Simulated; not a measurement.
A plane-wave DFT run (scalar-relativistic PAW potentials unless the input names others): input and command.

```yaml
crystal:
  lattice:
    - [3.6768272431, 0.0, 0.0]
    - [0.0, 3.6768272431, 0.0]
    - [0.0, 0.0, 3.6768272431]
  atoms:
    - { symbol: Ga, position: [0.0, 0.0, 0.0], spin: -0.19 }
    - { symbol: Fe, position: [0.0, 0.5, 0.5], spin: 2.85 }
    - { symbol: Fe, position: [0.5, 0.0, 0.5], spin: 2.85 }
    - { symbol: Fe, position: [0.5, 0.5, 0.0], spin: 2.85 }
basis:
  ecutwfc: 500
kpoints:
  mp_grid: { grid: [12, 12, 12] }
hamiltonian:
  xc: r2scan
scf:
  occupations: { method: gaussian, width: 0.1 }
  mixing: { algorithm: broyden, beta: 0.2, ndim: 4 }
output:
  forces: true
  eigenvalues: true
  stress: true
magnetization:
  spin_polarized: true
```

```bash
dft run input.yaml --threads 1 --pin off --max-ram 2560MiB --backend cpu --events-out ev --progress --plain --runs-dir out
```

Abridged log:
```
Basis set: ecut = 500 eV, 1237 PW (Γ), exchange–correlation on 108×108×108 points (64 copies of the dense FFT grid, shifted against one another)
Bands: 42, of which v1, the nominal top of the filled ones, is band 31 counted from 1 (30 counted from 0)
Symmetry: 48 space group operations
k-points: 84 of 1728
SCF iter   1: F=—  HF=-17245.269089 eV  |F-HF|=—  |Δ(HF+E_count)|=         —  Δρ=6.09e-2 (↑2.44e-2 ↓6.09e-2) dr2=2.18e0  dr2_τ=1.76e-2  dr2_m=2.91e-1  M=7.603 μB ∫|m|=8.244 μB  β_m=0.80  ethr=2.86e-3  ⟨swp⟩=2.8  Hψ=36174  notcnv=0
Mixer restart at iter 1: flushing history
spin=Collinear: Kerker preconditioning applied to the charge; magnetization (m = ρ↑ − ρ↓) channel mixes plain (no charge-response kernel on spin).
SCF iter   2: F=—  HF=-17245.524642 eV  |F-HF|=—  |Δ(HF+E_count)|=   2.56e-1  Δρ=3.03e-2 (↑1.39e-2 ↓3.03e-2) dr2=7.21e-1  dr2_τ=8.92e-3  dr2_m=5.60e-2  M=7.455 μB ∫|m|=8.401 μB  β_m=0.80  ethr=2.86e-3  ⟨swp⟩=3.2  Hψ=13110  notcnv=0  defer=185  κ⁻¹=1.0e0(r=1)
SCF iter   3: F=—  HF=-17246.796903 eV  |F-HF|=—  |Δ(HF+E_count)|=    1.27e0  Δρ=1.36e-2 (↑1.36e-2 ↓1.33e-2) dr2=3.84e-1  dr2_τ=1.11e-3  dr2_m=1.07e-3  M=7.375 μB ∫|m|=8.540 μB  β_m=0.80  ethr=1.18e-3  ⟨swp⟩=2.0  Hψ=9790  notcnv=0  defer=577  κ⁻¹=3.6e-2(r=2)
SCF iter   4: F=—  HF=-17247.521391 eV  |F-HF|=—  |Δ(HF+E_count)|=   7.24e-1  Δρ=1.15e-2 (↑1.15e-2 ↓1.08e-2) dr2=2.92e-1  dr2_τ=7.62e-4  dr2_m=5.22e-4  M=7.360 μB ∫|m|=8.563 μB  β_m=0.80  ethr=6.29e-4  ⟨swp⟩=2.0  Hψ=8366  notcnv=0  defer=577  κ⁻¹=6.9e-3(r=3)
SCF iter   5: F=—  HF=-17248.435227 eV  |F-HF|=—  |Δ(HF+E_count)|=         —  Δρ=6.06e-3 (↑5.39e-3 ↓6.06e-3) dr2=7.41e-2  dr2_τ=2.37e-4  dr2_m=5.26e-3  M=7.368 μB ∫|m|=8.494 μB  β_m=0.80  ethr=4.79e-4  ⟨swp⟩=3.0  Hψ=14636  notcnv=0  defer=577
Mixer restart at iter 5: flushing history
SCF iter   6: F=—  HF=-17248.443553 eV  |F-HF|=—  |Δ(HF+E_count)|=   8.33e-3  Δρ=4.18e-3 (↑4.02e-3 ↓4.18e-3) dr2=5.62e-2  dr2_τ=1.17e-4  dr2_m=6.15e-4  M=7.344 μB ∫|m|=8.510 μB  β_m=0.80  ethr=1.22e-4  ⟨swp⟩=1.6  Hψ=8630  notcnv=0  defer=558  κ⁻¹=1.0e0(r=1)
SCF iter   7: F=—  HF=-17248.428330 eV  |F-HF|=—  |Δ(HF+E_count)|=   1.52e-2  Δρ=2.57e-3 (↑2.57e-3 ↓2.31e-3) dr2=1.60e-2  dr2_τ=2.77e-5  dr2_m=1.08e-3  M=7.313 μB ∫|m|=8.540 μB  β_m=0.80  ethr=9.22e-5  ⟨swp⟩=2.8  Hψ=12866  notcnv=0  defer=564  κ⁻¹=3.5e-2(r=2)
SCF iter   8: F=—  HF=-17248.428082 eV  |F-HF|=—  |Δ(HF+E_count)|=   2.48e-4  Δρ=1.88e-3 (↑1.88e-3 ↓1.39e-3) dr2=3.74e-3  dr2_τ=3.43e-5  dr2_m=6.72e-5  M=7.327 μB ∫|m|=8.534 μB  β_m=0.80  ethr=2.62e-5  ⟨swp⟩=2.4  Hψ=11713  notcnv=0  defer=565  κ⁻¹=1.7e-3(r=3)
   ...
SCF iter  12: F=—  HF=-17248.431478 eV  |F-HF|=—  |Δ(HF+E_count)|=   6.45e-5  Δρ=2.43e-4 (↑2.31e-4 ↓2.43e-4) dr2=3.81e-5  dr2_τ=6.96e-7  dr2_m=2.90e-7  M=7.349 μB ∫|m|=8.548 μB  β_m=0.80  ethr=8.67e-8  ⟨swp⟩=2.0  Hψ=12194  notcnv=0  defer=565  κ⁻¹=1.8e-3(r=4)
SCF iter  13: F=—  HF=-17248.431541 eV  |F-HF|=—  |Δ(HF+E_count)|=   6.31e-5  Δρ=1.72e-4 (↑1.66e-4 ↓1.72e-4) dr2=2.32e-5  dr2_τ=3.89e-7  dr2_m=9.93e-8  M=7.348 μB ∫|m|=8.548 μB  β_m=0.80  ethr=6.24e-8  ⟨swp⟩=2.0  Hψ=10511  notcnv=0  defer=565  κ⁻¹=1.5e-3(r=4)
SCF iter  14: F=—  HF=-17248.431578 eV  |F-HF|=—  |Δ(HF+E_count)|=   3.71e-5  Δρ=5.83e-5 (↑3.56e-5 ↓5.83e-5) dr2=1.54e-6  dr2_τ=3.41e-8  dr2_m=2.98e-7  M=7.348 μB ∫|m|=8.547 μB  β_m=0.80  ethr=3.80e-8  ⟨swp⟩=2.0  Hψ=12232  notcnv=0  defer=565  κ⁻¹=4.9e-4(r=4)
SCF iter  15: F=—  HF=-17248.431582 eV  |F-HF|=—  |Δ(HF+E_count)|=   3.76e-6  Δρ=3.59e-5 (↑3.59e-5 ↓3.56e-5) dr2=1.32e-6  dr2_τ=1.12e-8  dr2_m=6.27e-9  M=7.348 μB ∫|m|=8.547 μB  β_m=0.80  ethr=2.52e-9  ⟨swp⟩=2.2  Hψ=11864  notcnv=0  defer=565  κ⁻¹=7.5e-3(r=4)
SCF iter  16: F=—  HF=-17248.431583 eV  |F-HF|=—  |Δ(HF+E_count)|=   9.74e-7  Δρ=3.34e-5 (↑3.34e-5 ↓2.76e-5) dr2=1.07e-6  dr2_τ=7.58e-9  dr2_m=1.31e-8  M=7.348 μB ∫|m|=8.548 μB  β_m=0.80  ethr=2.16e-9  ⟨swp⟩=1.5  Hψ=9937  notcnv=0  defer=565  κ⁻¹=1.1e-3(r=4)
SCF iter  17: F=—  HF=-17248.431585 eV  |F-HF|=—  |Δ(HF+E_count)|=   1.62e-6  Δρ=2.14e-5 (↑2.14e-5 ↓7.88e-6) dr2=2.42e-7  dr2_τ=1.84e-9  dr2_m=5.04e-8  M=7.349 μB ∫|m|=8.548 μB  β_m=0.80  ethr=1.75e-9  ⟨swp⟩=2.0  Hψ=12206  notcnv=0  defer=565  κ⁻¹=3.1e-4(r=4)
SCF iter  18: F=—  HF=-17248.431585 eV  |F-HF|=—  |Δ(HF+E_count)|=   2.37e-7  Δρ=9.05e-6 (↑9.05e-6 ↓4.79e-6) dr2=3.94e-8  dr2_τ=3.07e-10  dr2_m=1.04e-8  M=7.349 μB ∫|m|=8.548 μB  β_m=0.80  ethr=3.97e-10  ⟨swp⟩=2.0  Hψ=12206  notcnv=0  defer=565  κ⁻¹=6.7e-3(r=4)
SCF iter  19: F=-17248.431585 eV  HF=-17248.431585 eV  |F-HF|=4.18e-8  |Δ(HF+E_count)|=   7.23e-8  Δρ=5.44e-6 (↑4.84e-6 ↓5.44e-6) dr2=1.56e-8  dr2_τ=2.65e-10  dr2_m=2.81e-9  M=7.349 μB ∫|m|=8.548 μB  ethr=6.47e-11  ⟨swp⟩=7.5  Hψ=27962  notcnv=0
SCF 1 converged in 19 iterations: F = -17248.431585 eV  dr2 = 1.56e-8
this state was not tested for a lower state beside it, because the mixer in use, unlike msr1, does not test its closes by its own steps (another_mixer; see scf.mixing.algorithm and scf.lower_state_search)
SCF converged after 19 iterations
Magnetization: 7.3487 μB (34.1744 up, 26.8256 down)
Absolute magnetization: 8.5423 μB (∫|ρ↑−ρ↓|, with the PAW one-centre terms)
Spin contamination: 0.3615 ħ² per cell (⟨S²⟩ above its minimum at these occupations)
Per-site moments (μB) at R_I (Å): [(-0.17660997, 1.07246265), (2.63603979, 1.07246265), (2.63603979, 1.07246265), (2.63603979, 1.07246265)]
Free energy (F): -17248.431585 eV
Harris-Foulkes:  -17248.431585 eV  (|F-HF|=4.18e-8)
Internal energy: -17248.421806 eV  (E = F + TS)
E sigma→0 (E₀):  -17248.426696 eV
Entropy (-TS):   -0.009779 eV (-2.445 meV/atom)
Fermi energy:    16.678336 eV
--- Forces (eV/Å), atoms counted from 1 ---
  atom   1  Ga     0.00000000     0.00000000     0.00000000
  atom   2  Fe     0.00000000     0.00000000     0.00000000
  atom   3  Fe     0.00000000     0.00000000     0.00000000
  atom   4  Fe     0.00000000     0.00000000     0.00000000
--- Stress (GPa, compression-positive) ---
       -4.626883       0.000000       0.000000
        0.000000      -4.626883       0.000000
        0.000000       0.000000      -4.626883
  P = ⅓ Tr σ = -4.6269 GPa (-46.269 kbar)
```

Apart from outputs and empty bands, the input differs from a reference run on usual settings in scf.mixing.algorithm: not typed → "broyden"; scf.mixing.beta: not typed → 0.2; scf.mixing.ndim: not typed → 4. The reference, at the same geometry (not necessarily relaxed), gave pressure -4.63 GPa, largest force 0.000 eV/Å, no gap on the mesh. This run converged in 19 SCF iterations (reference: 16) with an energy at zero smearing within 0.01 meV/atom of the reference's, pressure -4.63 GPa, largest force 0.000 eV/Å, no gap on the mesh.

Time: 2.8 min on 1 thread of Intel(R) Xeon(R) Processor @ 2.50GHz (Skylake/Cascade Lake), on a shared host, peak memory 0.71 GiB.